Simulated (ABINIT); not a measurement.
## NbB2 in ABINIT: convergence with tolvrs

NbB2:

```
Nb B
1.0
     3.08600    0.00000    0.00000
    -1.54300    2.67255    0.00000
     0.00000    0.00000    3.30600
Nb B
1 2
Direct
  0.00000 0.00000 0.00000
  0.66667 0.33333 0.50000
  0.33333 0.66667 0.50000
```

```yaml
Program: ABINIT 10.8.3 (patched build)
Task: single point
Functional: LDA
Potentials_or_basis: PseudoDojo NC SR LDA v0.4.1 standard
Cutoff: 1116 eV
k_mesh: 10 × 10 × 8
Occupations: gaussian, width 0.05 eV
Spin: no spin polarisation
```

These are the settings of the first run; the series varies tolvrs, with any setting tied to it.

Hardware: 1 thread of Arm Neoverse V1, on a shared host.

```csv
tolvrs,"energy less the tightest run, at zero smearing (meV/atom)",pressure (GPa),SCF cycles,CPU time (s),peak memory (GiB)
0.01,0.01,-4.45,6,50,0.09
0.001,0.00,-4.83,7,53,0.09
0.0001,0.00,-4.83,7,52,0.09
1e-05,0.00,-4.83,7,52,0.09
1e-06,0.00,-4.83,7,52,0.09
1e-08,0.00,-4.84,9,65,0.09
1e-10,0.00,-4.84,11,74,0.09
1e-13,0.00,-4.84,12,81,0.09
```

Against the tightest run, the energy stays within 1 meV/atom from 0.01 on; the pressure stays within 0.1 GPa from 0.001 on. The tightest run that finished is the yardstick and may itself not be fully converged.
